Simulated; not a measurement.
Runs of the program on SiO2. Symmetry: P2_1, No. 4, monoclinic system. The conventional cell has a = 5.187 Å, b = 8.465 Å, c = 5.227 Å, α = 90.00°, β = 119.22°, γ = 90.00°. Around Si (site symmetry 1) lie 4 O at 1.61 to 1.62 Å. Around Si (site symmetry 1) lie 4 O at 1.61 to 1.62 Å. Around O (site symmetry 1) lie 2 Si at 1.61 Å. O (site symmetry 1) has 2 Si at 1.62 Å as nearest neighbours. Around O (site symmetry 1) lie 2 Si at 1.62 Å. O (site symmetry 1) has 2 Si at 1.62 Å as nearest neighbours. The cell comes from a database or a generator and needn't be the stable form of this composition.

```tsv
task	level	cell	k mesh	cutoff (eV)	gap on the mesh (eV)	pressure (GPa)	relaxed volume (Å³/atom)	largest force (eV/Å)
relaxation of cell and atoms	RPBE	relaxed	6 × 3 × 6	420	5.53	0.0	(a)	-
single point	PBE	as given	4 × 3 × 4	420	(b)	0.1	-	0.04
relaxation of cell and atoms	r2SCAN+D3(BJ)	relaxed	6 × 3 × 6	500	6.40	0.0	14.35	-
single point	PBE	as given	6 × 3 × 6	350	5.38	0.0	-	0.04
```

Alike in all rows: potentials or basis built-in PAW; no spin polarisation; smearing fermi-dirac 0.05 eV.

**Question.** Fill in the values left out.

**Answer.** (a) 16.19; (b) 5.40.

Caveats: odd divisions of the mesh miss points on the zone boundary, where band edges often lie, so the gap on the mesh can be too wide; the plane-wave basis is chosen anew once the cell has moved, so the energies of steps on either side of that aren't comparable (some runs); the PAW data sets come from PBE, with cores solved anew for the run's functional, which leaves a small shift of forces and pressure (some runs); the dispersion damping was fitted for another functional or another form of the correction (some runs); the pressure holds a Pulay correction of +4.9 GPa for the finite cutoff (some runs); the cutoff lies under the one recommended for these potentials (some runs).

A k mesh can miss the band edges.

Wall time of the runs with 12 atoms in the input: PBE single point (2 runs), 3.9 to 7.1 s each; RPBE cell relaxation, 2.8 min; r2SCAN+D3(BJ) cell relaxation, 8 min. They ran on 4 threads of Arm Neoverse V1. Launch command: `dft run input.yaml --threads 4 --pin off --max-ram 11264MiB --backend cpu --events-out ev --progress --plain --runs-dir out`. The times give a sense of scale, and aren't a controlled comparison. The hosts were shared with other jobs. The program was a development build.
